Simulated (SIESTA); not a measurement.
YN:

```xyz
2
Lattice="0.0000 2.4385 2.4385 2.4385 0.0000 2.4385 2.4385 2.4385 0.0000" Properties=species:S:1:pos:R:3 pbc="T T T"
Y     0.0000    0.0000    0.0000
N     2.4385    2.4385    2.4385
```

- Program: SIESTA 5.4.2
- Task: single point
- Functional: PBEsol
- Potentials or basis: PseudoDojo 0.4 standard (PBEsol files)
- Basis: DZP (energy shift 0.003 Ry; two zetas on semicore shells)
- Grid cutoff: 800 Ry
- Energy shift: 0.003 Ry
- k mesh: 9 × 9 × 9
- Occupations: fermi-dirac, width 0.05 eV
- Spin: no spin polarisation

On this cell: pressure -0.4 GPa; largest force zero by symmetry; band gap on the k mesh none (metal or under the smearing width).

The same run follows on a disturbed copy (atoms moved at random, drawn with an rms of 0.05 Å):

```xyz
2
Lattice="0.0000 2.4385 2.4385 2.4385 0.0000 2.4385 2.4385 2.4385 0.0000" Properties=species:S:1:pos:R:3 pbc="T T T"
Y    -0.0001    0.0723   -0.0143
N     2.4711    2.4349    2.4272
```

Question: What does the disturbed cell give?

Answer: The energy (extrapolated to zero smearing) moves by +3.5 meV/atom; pressure -0.2 GPa; largest force 0.206 eV/Å; band gap on the k mesh 0.16 eV, indirect (least direct gap 0.55 eV).

Forces on the atoms (eV/Å):
```
Y    0.069 -0.193  0.005
N   -0.070  0.193 -0.007
```

Stress tensor (GPa, compression positive):
```
-0.46  0.09  0.00
 0.09  0.64  0.00
 0.00  0.00 -0.71
```

Caveats: the basis of atomic orbitals isn't converged, which shifts pressures, moduli and gaps; an odd mesh through Γ misses points on the zone boundary, where band edges often lie (some runs).

Cost: of two timed runs behind this (PBEsol single point; inputs of 2 atoms), the shorter took 63 s of wall time and the longer 67 s, on one thread of Intel Xeon Platinum 8488C (Sapphire Rapids). Launch command: `siesta < YN.fdf > YN.out 2>&1`. The hosts were shared, so the times are rough.
